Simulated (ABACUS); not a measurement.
# Nb4N3 under changes of volume

One of the cells (12.208 Å³/atom); the others are scaled copies at fixed shape and fractional positions:

```
Nb N
1.0
    -2.21461    2.21461    4.35590
     2.21461   -2.21461    4.35590
     2.21461    2.21461   -4.35590
Nb N
4 3
Direct
  0.50000 0.00000 0.50000
  0.25388 0.25388 0.00000
  0.74612 0.74612 0.00000
  0.00000 0.50000 0.50000
  0.00000 0.00000 0.00000
  0.75000 0.25000 0.50000
  0.25000 0.75000 0.50000
```

The cell comes from a database or a generator and needn't be the stable form of this composition.

```yaml
Program: ABACUS 3.10.1
Functional: PBE
Potentials_or_basis: PseudoDojo NC SR 0.4.1 PBE standard
Cutoff: 1143 eV
Density_cutoff: 4572 eV
Basis: plane waves
k_mesh: 9 × 9 × 9
Occupations: fermi-dirac, width 0.05 eV
Spin: no spin polarisation
```

```csv
volume (Å³/atom),energy over the lowest point (meV/atom),pressure (GPa),largest force (eV/Å)
11.475,21.82,14.0,0.206
11.719,5.90,7.0,0.130
11.964,0.00,0.8,0.059
12.208,?,?,?
12.452,14.26,-9.8,0.065
12.696,32.63,-14.3,0.119
```

**Question.** What does the run at 12.208 Å³/atom give?

**Answer.** Energy over the lowest point 3.10 meV/atom; pressure -4.8 GPa; largest force 0.004 eV/Å.

Worked out: A Birch-Murnaghan fit of order 3 (a polynomial in V^(-2/3)) to the other rows has its minimum at 12.00 Å³/atom with B0 = V·E''(V) = 285 GPa and B' = 4.4 at fixed shape and positions, which overstates the stiffness. It gives 3.11 meV/atom at 12.208 Å³/atom, against the run's 3.10, and -dE/dV = -4.8 GPa, against -4.8.

Energies are extrapolated to zero smearing.

Caveats: there are fewer bands than atomic start orbitals, so a level may be missed at k points of high symmetry.

Timing: 6 timed runs behind this (PBE equation of state; inputs of 7 atoms) took 4.1 to 4.7 min of wall time each (median 4.2 min), on 4 MPI ranks of Intel Xeon Platinum 8259CL (Skylake/Cascade Lake). Launch command: `OMP_NUM_THREADS=1 mpirun -np 4 abacus > log`. The hosts were shared, so the times are rough.
